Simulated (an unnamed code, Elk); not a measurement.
**TlCl: computed DOS**

```
Tl Cl
1.0
     3.83400    0.00000    0.00000
     0.00000    3.83400    0.00000
     0.00000    0.00000    3.83400
Tl Cl
1 1
Direct
  0.00000 0.00000 0.00000
  0.50000 0.50000 0.50000
```

The cell is COD entry 9008794, as deposited and not checked against the literature; nothing was relaxed. It is an old determination, and later ones may differ.

Spin–orbit coupling is left out, though it moves levels of the heavy atoms by tenths of an eV or more.

These are results of DFT, PBE, all-electron APW+lo, Dirac cores, scalar-relativistic bands in Elk 11.2.3 with local patches, not measurements.

Sampling and basis: a Γ-centred 6×6×6 k mesh, Fermi–Dirac smearing of 0.0136 eV, R·Kmax = 8 on the mean sphere radius, lmax = 10, no spin polarisation; Elk's stock basis has no local orbital for empty d or f shells, so empty levels can lie too high; the unnamed code's LAPW agrees with Elk's plain run of this crystal within 0.15 eV in the gap (where the two part, Elk's levels and gaps are left out).

States per eV and cell, averaged over 0.4 eV, from -5.6 to 3.8 eV, with energies (bin centres) from the valence-band top; empty bins are left out. The partial columns, the largest 3 alone, are parts inside the muffin-tin spheres by angular momentum, or the part between the spheres (interstitial), summed over atoms of an element.

| E (eV) | total | Cl p | interstitial | Tl s |
| --- | --- | --- | --- | --- |
| -5.5 | 0.07 | 0.01 | 0.02 | 0.03 |
| -5.2 | 1.02 | 0.14 | 0.36 | 0.49 |
| -4.8 | 1.79 | 0.24 | 0.62 | 0.87 |
| -4.4 | 0.99 | 0.15 | 0.34 | 0.46 |
| -4.0 | 0.61 | 0.09 | 0.20 | 0.30 |
| -3.6 | 0.38 | 0.05 | 0.12 | 0.20 |
| -3.2 | 0.21 | 0.02 | 0.06 | 0.12 |
| -2.8 | 0.48 | 0.22 | 0.17 | 0.06 |
| -2.5 | 1.81 | 1.01 | 0.66 | 0.04 |
| -2.1 | 2.64 | 1.54 | 0.89 | 0.06 |
| -1.7 | 3.21 | 1.97 | 0.94 | 0.19 |
| -1.3 | 3.61 | 2.35 | 0.95 | 0.22 |
| -0.9 | 2.11 | 1.28 | 0.49 | 0.29 |
| -0.5 | 1.56 | 0.88 | 0.32 | 0.32 |
| -0.1 | 0.28 | 0.15 | 0.05 | 0.06 |
| 2.2 | 0.01 | 0.00 | 0.00 | 0.00 |
| 2.5 | 0.07 | 0.00 | 0.04 | 0.00 |
| 2.9 | 0.36 | 0.03 | 0.19 | 0.00 |
| 3.3 | 0.95 | 0.09 | 0.48 | 0.01 |
| 3.7 | 1.89 | 0.21 | 0.92 | 0.01 |

**Question.** Which of the resolved shells contributes most in the top eV of the valence band?

**Answer.** Cl p, with 57 % of all states there; Tl s follows with 20 %.

Wall time with 2 atoms in the input: unnamed code, 7.1 s, on one thread (processor not recorded). The unnamed code was a development build.
